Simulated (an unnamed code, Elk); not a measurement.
## CdO: near-edge spectrum at the O K edge

```xyz
2
Lattice="0.0000 2.3610 2.3610 2.3610 0.0000 2.3610 2.3610 2.3610 0.0000" Properties=species:S:1:pos:R:3 pbc="T T T"
Cd    0.0000    0.0000    0.0000
O     2.3610    2.3610    2.3610
```

Atom numbers follow the list: Cd1, O2.

The cell is the one relaxed in the Materials Project (mp-1132), not relaxed further here; entries there can be hypothetical.

Theory: Elk 11.2.3 with local patches, DFT, PBE, all-electron APW+lo, Dirac cores, scalar-relativistic bands.

Settings: a Γ-centred 11×11×11 k mesh, Fermi–Dirac smearing of 0.272 eV, R·Kmax = 8 on the mean sphere radius, lmax = 10, no spin polarisation; the unnamed code's LAPW agrees with Elk's plain run of this crystal in finding no gap (where the two part, Elk's levels and gaps are left out).

The O 1s shell is put among the bands by a local orbital, and Im ε is summed over dipole transitions between independent particles: no core hole and no many-body shifts, Lorentzian width 0.27 eV, then smoothed by a Gaussian of σ = 0.45 eV. The mean is that of the xx, yy and zz components. Energies count from the threshold (the core level to the lowest empty state), 505 eV on the Kohn–Sham scale; measured edges lie higher. Heights depend on the basis, and the smearing of the occupations adds weight just under the threshold. Peak positions grow less certain, by 1 to 2 eV, past some 12 eV over an onset, and fine ripples come from the finite k mesh.

**Question.** Where do the distinct peaks (prominence of 5 units or more within the range shown) of the orientation-averaged spectrum lie (height, with the largest as 100)?

**Answer.** 4.6 eV (72), 7.8 eV (100), 11.9 eV (52).

**Question.** Tabulate the spectrum, scaled to 100 at the maximum of the mean.

**Answer.** 
```tsv
E − threshold (eV)	mean
-1.4	4
-0.8	5
-0.1	6
0.5	9
1.1	15
1.8	23
2.4	34
3.0	49
3.7	65
4.3	71
4.9	71
5.6	64
6.2	66
6.8	78
7.5	96
8.1	97
8.7	79
9.4	56
10.0	38
10.7	33
11.3	44
11.9	52
12.6	40
13.2	25
13.8	18
14.5	15
15.1	14
15.7	13
16.4	12
17.0	11
17.6	10
```

Wall times with 2 atoms in the input: unnamed code, 27 s, on one thread (processor not recorded). Time covers all that its run computed. The unnamed code was a development build.
